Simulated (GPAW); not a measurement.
GaN: relaxation of cell and atoms with mBEEF

GaN:

```
Ga N
1.0
     3.18000    0.00000    0.00000
    -1.59000    2.75396    0.00000
     0.00000    0.00000    5.16600
Ga N
2 2
Direct
  0.66667 0.33333 0.50000
  0.33333 0.66667 0.00000
  0.66667 0.33333 0.87500
  0.33333 0.66667 0.37500
```

```yaml
Program: GPAW 26.7.0
Task: relaxation of cell and atoms
Functional: mBEEF
Potentials_or_basis: GPAW PAW data sets (gpaw-data 1.2.1)
Cutoff: 800 eV
Basis: pw
k_mesh: 7 × 7 × 4
Occupations: fermi-dirac, width 0.05 eV
Spin: no spin polarisation
Maxiter: 150
Optimizer: BFGS
Fmax: 0.05 eV/Å
Max_steps: 40
Convergence: density=1e-06 energy=1e-06 eigenstates=1e-10
```

The relaxed volume is 11.73 Å³/atom and the relaxed cell is a = 3.218 Å, b = 3.218 Å, c = 5.232 Å, α = 90.00°, β = 90.00°, γ = 120.00°. The space group after relaxing (to 0.05 Å) is P6_3mc (No. 186). The energy gained by relaxing is 12.1 meV/atom and the ionic steps are 5. The pressure after relaxing is -0.1 GPa. The largest force after relaxing is 0.029 eV/Å and the band gap on the k mesh is 2.26 eV, direct.

Forces on the atoms (eV/Å):
```
Ga   0.000  0.000  0.025
Ga   0.000  0.000  0.027
N    0.000  0.000 -0.029
N    0.000  0.000 -0.020
```

Stress tensor (GPa, compression positive):
```
 0.03  0.00  0.00
 0.00  0.03  0.00
 0.00  0.00 -0.31
```

Step by step:
```csv
step,energy change (eV),largest force (eV/Å),pressure (GPa),volume (Å³)
1,0.0000,0.2201,8.05,45.24
2,-0.0155,0.1105,6.58,45.52
3,-0.0453,0.1249,1.25,46.62
4,-0.0474,0.0952,0.39,46.81
5,-0.0483,0.0295,-0.08,46.91
```

Final structure:
```cif
data_structure
_symmetry_space_group_name_H-M 'P 1'
_symmetry_Int_Tables_number 1
_cell_length_a 3.2177
_cell_length_b 3.2177
_cell_length_c 5.2322
_cell_angle_alpha 90.000
_cell_angle_beta 90.000
_cell_angle_gamma 120.000
_cell_volume 46.91
loop_
_atom_site_label
_atom_site_type_symbol
_atom_site_fract_x
_atom_site_fract_y
_atom_site_fract_z
_atom_site_occupancy
Ga1 Ga 0.66667 0.33333 0.49884 1
Ga2 Ga 0.33333 0.66667 0.99873 1
N1 N 0.66667 0.33333 0.87656 1
N2 N 0.33333 0.66667 0.37598 1
```

Levels at points of the mesh, in eV from the valence-band top:
```csv
k point,band 6,band 7,band 8,band 9,band 10,band 11
"(0.00, 0.00, 0.00)",0.00,0.00,0.00,2.26,4.68,10.07
"(0.00, 0.00, 0.50)",-0.53,-0.52,-0.52,4.69,4.69,9.17
```

It took 11 min on 1 thread of Arm Neoverse V1, with other jobs on the host, peak memory 0.49 GiB.

Caveat: the data sets keep Ga 3d, Li 1s and Be 1s frozen, and some such compounds lay over 1.5 % in volume off other programs; the real-space grid changes only in steps as the cell moves; the PAW data sets were made with another functional, which shifts forces and pressure a little. Zero-point motion and thermal expansion aren't in these numbers.
